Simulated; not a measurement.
Relaxed bulk BaTiO₃:

Space group Pm-3m (No. 221). a = 3.970 Å, b = 3.970 Å, c = 3.970 Å, α = 90.00°, β = 90.00°, γ = 90.00°
| atom | site | symmetry | x | y | z |
| --- | --- | --- | --- | --- | --- |
| Ba | 1b | m-3m | 0.5000 | 0.5000 | 0.5000 |
| Ti | 1a | m-3m | 0.0000 | 0.0000 | 0.0000 |
| O | 3d | 4/mm.m | 0.5000 | 0.0000 | 0.0000 |

Miller indices refer to the conventional cell of Pm-3m (No. 221), a = 3.970 Å, b = 3.970 Å, c = 3.970 Å, α = 90.00°, β = 90.00°, γ = 90.00°. The bulk's gap is 1.82 eV.

Theory: DFT PBEsol, scalar-relativistic, plane waves, PAW. Cutoff 420 eV, Gaussian smearing of 0.05 eV, no spin polarisation. A dipole correction acts along the normal.

This cut of an insulator is polar or leaves open shells, so the slab is metallic here; real surfaces compensate by reconstruction or adsorbates. The slab's middle planes relax by over 3 % too, so it holds no bulk-like region.

A relaxed slab with low-index faces, about a nanometre thick, has these properties:

```yaml
Surface_energy_mean_of_both_faces: 2.14 J/m²
Gap_of_the_slab_on_the_mesh: none (metal or semimetal)
Work_function: 2.19 eV (top), 6.78 eV (bottom)
Dipole_of_the_slab_along_+c_per_cell: 0.57 e·Å
```

Q: Which low-index plane was cut, and which atoms end it?

A: The (110) plane, with BaTiO in the top plane and O in the bottom one as cut, before relaxation. The planes from bottom to top: O2, BaTiO, O2, BaTiO, O2, BaTiO, O2, BaTiO.

Spin-orbit coupling is left out, which matters for the bands of heavy elements. Spin polarisation was left out, and a magnetic state may lie lower. In some of the runs charge leaks into the vacuum, so their work functions can be off.

Wall time of the runs, where recorded: PBEsol cell relaxation (5 atoms), 26 s on one thread; PBEsol single point (2 runs, 5 to 20 atoms), 8.6 s to 1.8 min each on 1 to 2 threads; PBEsol relaxation (20 atoms), 16 min on 2 threads. They ran on Arm Neoverse V1. Launch command of the longest: `dft run input.yaml --threads 2 --pin off --max-ram 5120MiB --backend cpu --events-out ev --progress --plain --runs-dir out`. Each time covers all that its run computed. The hosts were shared, and the program was a development build.
